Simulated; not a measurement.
## NbRu: course of a relaxation

The calculation used DFT PBE, scalar-relativistic, plane waves, PAW. (420 eV cutoff, 14×14×14 k-mesh, Gaussian smearing of 0.10 eV, no spin polarisation)

What was changed: biaxial strain in the a-b plane, c and atoms relaxed: -6.0 %.

Input:

```yaml
crystal:
  lattice:
    - [2.9829178021, 0.0, 0.0]
    - [0.0, 2.9829178021, 0.0]
    - [0.0, 0.0, 3.287556216]
  atoms:
    - { symbol: Nb, position: [0.0, 0.0, 0.0] }
    - { symbol: Ru, position: [0.5, 0.5, 0.5] }
basis:
  ecutwfc: 420
kpoints:
  mp_grid: { grid: [14, 14, 14] }
hamiltonian:
  xc: pbe
scf:
  occupations: { method: gaussian, width: 0.1 }
output:
  forces: true
  stress: true
  eigenvalues: true
relax:
  adjacent_minimum: "off"
  f_tol: 0.008
  max_steps: 40
  cell: { stress_tol: 0.05, fix: [a, b, gamma] }
```

F is the free energy. Steps run on the plane waves of an earlier cell, but the last one, and at times one on the way, on a freshly chosen basis, so a repeated geometry can differ a little in energy. The held parts of the cell keep their stress, so P needn't end at zero.

Steps:

```csv
step,F − F(1) (eV),largest force component (eV/Å),V (Å³/atom),P (GPa)
1,0.0000,0.000,14.626,25.23
2,-0.1473,0.000,15.339,10.47
3,-0.1603,0.000,15.604,5.88
4,-0.1606,0.000,15.647,5.18
5,-0.1606,0.000,15.651,5.11
6,-0.1615,0.000,15.651,5.13
7,-0.1615,0.000,15.655,5.07
8,-0.1615,0.000,15.655,5.07
```

Relaxed structure:

```yaml
crystal:
  lattice:
    - [2.98292, 0.00000, 0.00000]
    - [0.00000, 2.98292, 0.00000]
    - [0.00000, 0.00000, 3.51895]
  atoms:
    - { symbol: Nb, position: [0.00000, 0.00000, 0.00000] }
    - { symbol: Ru, position: [0.50000, 0.50000, 0.50000] }
```

Symmetry: P4/mmm, No. 123, tetragonal system. Conventional cell: a = 2.983 Å, b = 2.983 Å, c = 3.519 Å, α = 90.00°, β = 90.00°, γ = 90.00°. Nb (site symmetry 4/mmm) is surrounded by 8 Ru at 2.75 Å and 4 Nb at 2.98 Å. Ru (site symmetry 4/mmm) has 8 Nb at 2.75 Å and 4 Ru at 2.98 Å as nearest neighbours.

The run converged. The run took about 80 core-seconds.